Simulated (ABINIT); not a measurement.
# Nb (Im-3m) in ABINIT: notebook

Aim: see how the results for Nb move with the level of theory and the settings. Levels: LDA-PZ, BLYP, PBEsol, BP86, PBE+D3. Tasks: band structure, equation of state.

Program: ABINIT 10.8.3 (patched build). These are calculated values, not measurements. Logs are shortened: lines on timing, memory, paths and dates and some standing lists are left out, and cuts for length are marked. The log counts tension as positive stress, the text compression.

**What was measured.**

“Pressure effects on the electronic structure and superconductivity of (TaNb)0.67(HfZrTi)0.33 high entropy alloy”, 2019, arxiv:1910.08312 quotes, for a bulk crystal of Nb: bulk modulus 169 GPa.

The runs below are set against these values where they give the same quantity.

### 1 The structure

It takes space group Im-3m (No. 229, cubic). The conventional cell has a = 3.328 Å, b = 3.328 Å, c = 3.328 Å, α = 90.00°, β = 90.00°, γ = 90.00°. Around Nb (site symmetry m-3m) lie 8 Nb at 2.88 Å.

### 2 Band structure, LDA-PZ

Contents of run.abi:

```
# Datasets: ground state, then fixed potential
ndtset 2

# Pseudopotentials
pp_dirpath "./"
pseudos "Nb.LDA_PW-JTH.xml"

# Structure
acell 3*1.0 Angstrom
rprim
    -1.6639500000     1.6639500000     1.6639500000
     1.6639500000    -1.6639500000     1.6639500000
     1.6639500000     1.6639500000    -1.6639500000
ntypat 1
znucl 41
natom 1
typat 1
xred
     0.0000000000     0.0000000000     0.0000000000

# Plane-wave basis
ecut 15.0
pawecutdg 30.0

# Exchange and correlation
ixc 2

# Bands and occupations
occopt 3
tsmear 0.05 eV

# SCF cycle
nstep 100

# Output
iomode 3
prtwf 0
prteig 0
prtebands 0
prtden1 1

# Dataset 1
kptopt1 1
ngkpt1 11 11 11
nshiftk1 1
shiftk1 0.0 0.0 0.0
nband1 11
tolvrs1 1.0e-9

# Dataset 2: bands along G-H-N-G-P-H
iscf2 -2
getden2 1
nband2 17
nbdbuf2 4
tolwfr2 1.0e-11
kptopt2 -5
ndivsm2 8
prteig2 1
prtvol2 -3
kptbounds2
     0.0000000000     0.0000000000     0.0000000000
     0.5000000000    -0.5000000000     0.5000000000
     0.0000000000     0.0000000000     0.5000000000
     0.0000000000     0.0000000000     0.0000000000
     0.2500000000     0.2500000000     0.2500000000
     0.5000000000    -0.5000000000     0.5000000000
```

Potentials or basis: JTH PAW LDA v2.0.

Launch:

```bash
$ abinit run.abi > log 2>&1
```

run.abo:

```text
.Version 10.8.3 of ABINIT
 DATASET    1 : space group Im -3 m (#229); Bravais cI (body-center cubic)
================================================================================
 Values of the parameters that define the memory need for DATASET  1.
     intxc =       0    ionmov =       0      iscf =      17    lmnmax =      18
     lnmax =       6     mgfft =      20  mpssoang =       3    mqgrid =    3001
     natom =       1  nloc_mem =       2    nspden =       1   nspinor =       1
    nsppol =       1      nsym =      48    n1xccc =       1    ntypat =       1
    occopt =       3   xclevel =       1
       mpw =         370          nfft =        8000          nkpt =          56
 PAW method is used; the additional fine FFT grid is defined by:
   mgfftf=        30    nfftf =     27000
================================================================================
================================================================================

 DATASET    2 : space group Im -3 m (#229); Bravais cI (body-center cubic)
================================================================================
 Values of the parameters that define the memory need for DATASET  2.
     intxc =       0    ionmov =       0      iscf =      -2    lmnmax =      18
     lnmax =       6     mgfft =      20  mpssoang =       3    mqgrid =    3001
     natom =       1  nloc_mem =       2    nspden =       1   nspinor =       1
    nsppol =       1      nsym =      48    n1xccc =       1    ntypat =       1
    occopt =       3   xclevel =       1
       mpw =         370          nfft =        8000          nkpt =          48
 PAW method is used; the additional fine FFT grid is defined by:
   mgfftf=        30    nfftf =     27000
================================================================================
================================================================================

--------------------------------------------------------------------------------
------------- Echo of variables that govern the present computation ------------
--------------------------------------------------------------------------------
 -outvars: echo values of preprocessed input variables --------
            acell      1.8897261259E+00  1.8897261259E+00  1.8897261259E+00 Bohr
              amu      9.29063800E+01
             ecut      1.50000000E+01 Hartree
           getden1          0
           getden2          1
             iscf1         17
             iscf2         -2
              ixc           2
           jdtset        1    2
           kptopt1          1
           kptopt2         -5
         kptrlatt       11    0    0      0   11    0      0    0   11
          kptrlen1     5.99090526E+01
          kptrlen2     3.00000000E+01
            natom           1
            nband1         11
            nband2         17
           nbdbuf1          0
           nbdbuf2          4
           ndtset           2
           ndivsm1          0
           ndivsm2          8
            ngfft          20      20      20
          ngfftdg          30      30      30
             nkpt1         56
             nkpt2         48
            nstep         100
             nsym          48
           ntypat           1
           occopt           3
        pawecutdg      3.00000000E+01 Hartree
        prtebands           0
           prteig1          0
           prteig2          1
           prtvol1          0
           prtvol2         -3
            prtwf           0
            rprim     -1.6639500000E+00  1.6639500000E+00  1.6639500000E+00
                       1.6639500000E+00 -1.6639500000E+00  1.6639500000E+00
                       1.6639500000E+00  1.6639500000E+00 -1.6639500000E+00
           shiftk1     0.00000000E+00  0.00000000E+00  0.00000000E+00
           shiftk2     5.00000000E-01  5.00000000E-01  5.00000000E-01
[... 221 lines left out ...]
 R(1)= -3.1444098  3.1444098  3.1444098  G(1)=  0.0000000  0.1590124  0.1590124
 R(2)=  3.1444098 -3.1444098  3.1444098  G(2)=  0.1590124  0.0000000  0.1590124
 R(3)=  3.1444098  3.1444098 -3.1444098  G(3)=  0.1590124  0.1590124  0.0000000
 Unit cell volume ucvol=  1.2435905E+02 bohr^3
 Angles (23,13,12)=  1.09471221E+02  1.09471221E+02  1.09471221E+02 degrees

 Coarse grid specifications (used for wave-functions):

 getcut: wavevector=  0.0000  0.0000  0.0000  ngfft=  20  20  20
         ecut(hartree)=     15.000   => boxcut(ratio)=   2.11156

 Fine grid specifications (used for densities):

 getcut: wavevector=  0.0000  0.0000  0.0000  ngfft=  30  30  30
         ecut(hartree)=     30.000   => boxcut(ratio)=   2.23406

 getcut : COMMENT -
  Note that boxcut > 2.2 ; recall that boxcut=Gcut(box)/Gcut(sphere) = 2
  is sufficient for exact treatment of convolution.
  Such a large boxcut is a waste : you could raise ecut
  e.g. ecut=   37.432836 Hartrees makes boxcut=2

--------------------------------------------------------------------------------

================================================================================
 Non-SCF case, kpt    1 (  0.00000  0.00000  0.00000), residuals and eigenvalues=
  9.15E-12  4.92E-12  4.82E-12  9.04E-12  2.21E-12  3.03E-12  4.43E-12  3.76E-12
  4.48E-12  7.38E-12  5.61E-12  6.18E-12  5.08E-12  1.62E-07  2.56E-05  7.20E-11
  2.80E-10
 -1.5032E+00 -5.9897E-01 -5.9897E-01 -5.9897E-01  2.7452E-01  5.0369E-01
  5.0369E-01  5.0369E-01  6.0758E-01  6.0758E-01  1.0108E+00  1.0108E+00
  1.0108E+00  1.4030E+00  1.4031E+00  1.4930E+00  1.4930E+00
 Non-SCF case, kpt    2 (  0.04545 -0.04545  0.04545), residuals and eigenvalues=
  7.97E-12  3.95E-12  2.78E-12  3.47E-12  1.48E-12  5.79E-13  6.01E-12  7.77E-12
  2.19E-12  4.73E-12  9.02E-12  4.79E-12  7.75E-12  1.20E-11  8.70E-10  1.88E-07
  6.39E-05
 -1.5029E+00 -6.0036E-01 -5.9956E-01 -5.9956E-01  2.8067E-01  5.0305E-01
  5.0305E-01  5.0646E-01  5.9847E-01  6.1070E-01  1.0195E+00  1.0215E+00
[... 309 lines left out ...]
 Non-SCF case, kpt   47 (  0.47500 -0.42500  0.47500), residuals and eigenvalues=
  4.52E-12  2.81E-12  2.73E-12  2.85E-12  5.08E-12  3.06E-12  5.06E-12  7.03E-12
  2.74E-12  4.51E-12  7.25E-12  3.99E-12  1.11E-12  6.20E-12  4.09E-12  4.80E-12
  7.56E-04
 -1.4892E+00 -6.3134E-01 -6.3134E-01 -6.2970E-01  3.6224E-01  3.6224E-01
  6.5979E-01  6.8488E-01  6.8488E-01  8.2519E-01  8.2519E-01  8.3544E-01
  1.1668E+00  1.2319E+00  1.2319E+00  1.2967E+00  1.6859E+00
 Non-SCF case, kpt   48 (  0.50000 -0.50000  0.50000), residuals and eigenvalues=
  7.66E-12  2.84E-12  1.67E-12  4.80E-12  2.61E-12  1.53E-12  5.49E-12  2.97E-12
  8.37E-13  5.41E-12  7.38E-12  2.66E-12  1.03E-12  1.96E-12  9.30E-12  1.25E-11
  5.34E-07
 -1.4890E+00 -6.3118E-01 -6.3118E-01 -6.3118E-01  3.5837E-01  3.5837E-01
  6.9181E-01  6.9181E-01  6.9181E-01  8.1635E-01  8.1635E-01  8.1635E-01
  1.1506E+00  1.2387E+00  1.2387E+00  1.2885E+00  1.7148E+00

--- !ResultsGS
iteration_state: {dtset: 2, }
comment   : Summary of ground state results
lattice_vectors:
- [ -3.1444098,   3.1444098,   3.1444098, ]
- [  3.1444098,  -3.1444098,   3.1444098, ]
- [  3.1444098,   3.1444098,  -3.1444098, ]
lattice_lengths: [   5.44628,    5.44628,    5.44628, ]
lattice_angles: [109.471, 109.471, 109.471, ] # degrees, (23, 13, 12)
lattice_volume:   1.2435905E+02
convergence: {deltae:  0.000E+00, res2:  0.000E+00, residm:  9.998E-12, diffor:  0.000E+00, }
etotal    :  -5.77195472E+01
entropy   :   0.00000000E+00
fermie    :   4.89362704E-01
cartesian_stress_tensor: null
pressure_GPa: null
xred      :
- [  0.0000E+00,   0.0000E+00,   0.0000E+00, Nb]
cartesian_forces: null
force_length_stats: {min: null, max: null, mean: null, }
...

 Integrated electronic density in atomic spheres:
 ------------------------------------------------
 Atom  Sphere_radius  Integrated_density
    1        2.22094         10.13352396

================================================================================

 ----iterations are completed or convergence reached----

 Mean square residual over all n,k,spin=   43.207E-13; max=  99.978E-13
 reduced coordinates (array xred) for    1 atoms
       0.000000000000      0.000000000000      0.000000000000

 cartesian coordinates (angstrom) at end:
    1      0.00000000000000     0.00000000000000     0.00000000000000
 length scales=  1.889726125908  1.889726125908  1.889726125908 bohr
              =  1.000000000000  1.000000000000  1.000000000000 angstroms
 Eigenvalues (hartree) for nkpt=  48  k points:
 kpt#   1, nband= 17, wtk=  1.00000, kpt=  0.0000  0.0000  0.0000 (reduced coord)
  -1.50319   -0.59897   -0.59897   -0.59897    0.27452    0.50369    0.50369    0.50369
   0.60758    0.60758    1.01082    1.01082    1.01082    1.40305    1.40306    1.49305
   1.49305
 kpt#   2, nband= 17, wtk=  1.00000, kpt=  0.0455 -0.0455  0.0455 (reduced coord)
  -1.50285   -0.60036   -0.59956   -0.59956    0.28067    0.50305    0.50305    0.50646
   0.59847    0.61070    1.01954    1.02147    1.02147    1.33013    1.41314    1.48730
   1.48737
 kpt#   3, nband= 17, wtk=  1.00000, kpt=  0.0909 -0.0909  0.0909 (reduced coord)
  -1.50190   -0.60431   -0.60139   -0.60139    0.29832    0.50198    0.50198    0.51466
   0.57415    0.61942    1.04212    1.05173    1.05173    1.22783    1.44344    1.46452
   1.46452
 kpt#   4, nband= 17, wtk=  1.00000, kpt=  0.1364 -0.1364  0.1364 (reduced coord)
  -1.50043   -0.60993   -0.60432   -0.60432    0.32510    0.50257    0.50257    0.52808
   0.54109    0.63184    1.07175    1.09722    1.09722    1.13561    1.41870    1.41870
   1.49377
 kpt#   5, nband= 17, wtk=  1.00000, kpt=  0.1818 -0.1818  0.1818 (reduced coord)
[... 161 lines left out ...]
   0.65173    0.86882    0.86882    0.86928    1.19453    1.19453    1.25634    1.37062
   1.54515
 kpt#  46, nband= 17, wtk=  1.00000, kpt=  0.4500 -0.3500  0.4500 (reduced coord)
  -1.48980   -0.63177   -0.63177   -0.62552    0.37348    0.37348    0.59927    0.66912
   0.66912    0.84590    0.84590    0.85930    1.21057    1.21467    1.21467    1.32196
   1.61493
 kpt#  47, nband= 17, wtk=  1.00000, kpt=  0.4750 -0.4250  0.4750 (reduced coord)
  -1.48919   -0.63134   -0.63134   -0.62970    0.36224    0.36224    0.65979    0.68488
   0.68488    0.82519    0.82519    0.83544    1.16680    1.23190    1.23190    1.29673
   1.68593
 kpt#  48, nband= 17, wtk=  1.00000, kpt=  0.5000 -0.5000  0.5000 (reduced coord)
  -1.48898   -0.63118   -0.63118   -0.63118    0.35837    0.35837    0.69181    0.69181
   0.69181    0.81635    0.81635    0.81635    1.15059    1.23865    1.23865    1.28849
   1.71476

== END DATASET(S) ==============================================================
================================================================================

 -outvars: echo values of variables after computation  --------
            acell      1.8897261259E+00  1.8897261259E+00  1.8897261259E+00 Bohr
           etotal1    -5.7719547239E+01
            fcart1    -0.0000000000E+00 -0.0000000000E+00 -0.0000000000E+00
            rprim     -1.6639500000E+00  1.6639500000E+00  1.6639500000E+00
                       1.6639500000E+00 -1.6639500000E+00  1.6639500000E+00
                       1.6639500000E+00  1.6639500000E+00 -1.6639500000E+00
           strten1     4.3001908868E-04  4.3001908868E-04  4.3001908868E-04
                       0.0000000000E+00  0.0000000000E+00  0.0000000000E+00
 Calculation completed.
```

Run time: 8.4 s. Hardware: 1 thread of Arm Neoverse V1, shared host; peak memory 0.11 GiB.

What came out:

* Free energy: -1570.6289 eV
* Band gap on the k mesh: none (metal or under the smearing width)
* Valence electrons inside the program's atomic spheres: Nb 10.13 (radii [1.1753] Å)

Levels at the corners of the path, in eV from the Fermi level:
```
point  band 3  band 4  band 5  band 6  band 7  band 8  band 9  band 10
    Γ  -29.62  -29.62   -5.85    0.39    0.39    0.39    3.22     3.22
    H  -30.49  -30.49   -3.56   -3.56    5.51    5.51    5.51     8.90
    N  -30.02  -29.63   -3.60   -1.57    2.27    3.23    3.90     6.26
    Γ  -29.62  -29.62   -5.85    0.39    0.39    0.39    3.22     3.22
    P  -30.26  -30.26   -1.03   -1.03   -1.03    4.02    4.02     9.09
    H  -30.49  -30.49   -3.56   -3.56    5.51    5.51    5.51     8.90
```

Caveat: the cutoff is too short for stress, so the log's stress isn't used.

### 3 Band structure, BLYP

Contents of run.abi:

```
ndtset 2

pp_dirpath "./"
pseudos "Nb.GGA_PBE-JTH.xml"

acell 3*1.0 Angstrom
rprim
    -1.6639500000     1.6639500000     1.6639500000
     1.6639500000    -1.6639500000     1.6639500000
     1.6639500000     1.6639500000    -1.6639500000
ntypat 1
znucl 41
natom 1
typat 1
xcart
     0.0000000000     0.0000000000     0.0000000000

ecut 435.382180 eV
pawecutdg 32.0

ixc -106131

occopt 3
tsmear 0.05 eV

nstep 100

iomode 3
prtwf 0
prteig 0
prtebands 0
enunit 1
prtden1 1
prtvha1 1
prtvclmb1 1
prtpot1 1

kptopt1 1
ngkpt1 11 11 11
nshiftk1 1
shiftk1 0.0 0.0 0.0
nband1 11
tolvrs1 1.0e-9

iscf2 -2
getden2 1
nband2 17
nbdbuf2 4
tolwfr2 1.0e-11
kptopt2 -5
ndivsm2 5
prteig2 1
kptbounds2
     0.0000000000     0.0000000000     0.0000000000
     0.5000000000    -0.5000000000     0.5000000000
     0.0000000000     0.0000000000     0.5000000000
     0.0000000000     0.0000000000     0.0000000000
     0.2500000000     0.2500000000     0.2500000000
     0.5000000000    -0.5000000000     0.5000000000
```

Potentials or basis: JTH PAW PBE v2.0.

Launch:

```bash
$ abinit run.abi > log 2>&1
```

Run time: 9.7 s. Hardware: 1 thread of Arm Neoverse V1, shared host; peak memory 0.11 GiB.

Results (log left out):

```yaml
Free_energy: -1564.1268 eV
Pressure: 3.6 GPa
Band_gap_on_the_k_mesh: none (metal or under the smearing width)
Valence_electrons_inside_the_program's_atomic_spheres: Nb 10.18 (radii [1.1753] Å)
```

Levels at the corners of the path, in eV from the Fermi level:
```
point  band 4  band 5  band 6  band 7  band 8  band 9
    Γ  -29.80   -5.70    0.32    0.32    0.32    3.17
    H  -30.66   -3.52   -3.52    5.37    5.37    5.37
    N  -29.81   -3.55   -1.60    2.41    3.17    3.82
    Γ  -29.80   -5.70    0.32    0.32    0.32    3.17
    P  -30.43   -1.02   -1.02   -1.02    3.94    3.94
    H  -30.66   -3.52   -3.52    5.37    5.37    5.37
```

Caveat: the PAW data sets were made with another functional, which shifts forces and pressure a little.

(Part 1 of 3 ends here.)
